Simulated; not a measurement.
# What a strained WO₃ layer does to its nuclei

Cell: a structure deposited in the COD, its atoms then relaxed with PBE in this cell.

```xyz
16
Lattice="5.2885 0.0000 0.0000 0.0000 5.2885 0.0000 0.0000 0.0000 7.8626" Properties=species:S:1:pos:R:3 pbc="T T T"
W     2.6442    0.0000    2.2161
W     0.0000    2.6442    1.7152
W     0.0000    2.6442    5.6465
W     2.6442    0.0000    6.1474
O     1.1194    4.1691    1.9656
O     3.7636    3.7636    1.9656
O     4.1691    1.1194    1.9656
O     1.5249    1.5249    1.9656
O     1.5249    3.7636    5.8969
O     4.1691    4.1691    5.8969
O     3.7636    1.5249    5.8969
O     1.1194    1.1194    5.8969
O     2.6442    0.0000    0.0439
O     0.0000    2.6442    3.8874
O     0.0000    2.6442    7.8187
O     2.6442    0.0000    3.9752
```

Atoms are numbered from 1 in the order listed; like atoms form one site, named after its first atom.

All values are calculated (DFT, PBE, plane waves and PAW, scalar-relativistic, 420 eV cutoff, Γ-centred 5×5×3 k-points, Fermi–Dirac smearing 0.02 eV), not measured.

The cell is stretched along z (the third Cartesian axis of the run's cell), x and y held, and the ions relax again each time.

2 of the 3 sets of like atoms are followed.

| strain along z (%) | W: V along z (10²¹ V/m²) | O5: V along z (10²¹ V/m²) |
| --- | --- | --- |
| -3 | -0.31 | -2.89 |
| -2 | 5.61 | -3.03 |
| -1 | 10.62 | -3.14 |
| 0 | 15.06 | -3.24 |
| +1 | 18.94 | -3.32 |
| +2 | 22.32 | -3.39 |
| +3 | ? | ? |

Q: Estimate the row at +3 % from the others.

A: W: 25.23; O5: -3.44. Worked for W: a straight line through the other 6 rows has a slope of 4.502 × 10²¹ V/m² per per cent of strain and gives 27.80 at +3 %, against 25.23 from the run; over all rows the step per per cent runs from 5.92 at the compressed end to 2.92 at the stretched end, so the response isn't a straight line. Worked for O5: a straight line through the other 6 rows has a slope of -0.098 × 10²¹ V/m² per per cent of strain and gives -3.51 at +3 %, against -3.44 from the run; over all rows the step per per cent runs from -0.13 at the compressed end to -0.051 at the stretched end, so the response isn't a straight line.

Without spin–orbit coupling the gradients at and beside W can be off by some per cent, at some sites by more.

Run times: 7 timed runs behind this (inputs of 16 atoms) needed 18 to 32 s of wall time each (median 22 s), on 4 threads of Intel Xeon Platinum 8259CL (Skylake/Cascade Lake). Launch command: `dft run input.yaml --threads 4 --pin off --max-ram 8192MiB --backend cpu --events-out ev --progress --plain --runs-dir out`. The hosts were shared, so the times are rough. The program was a development build.
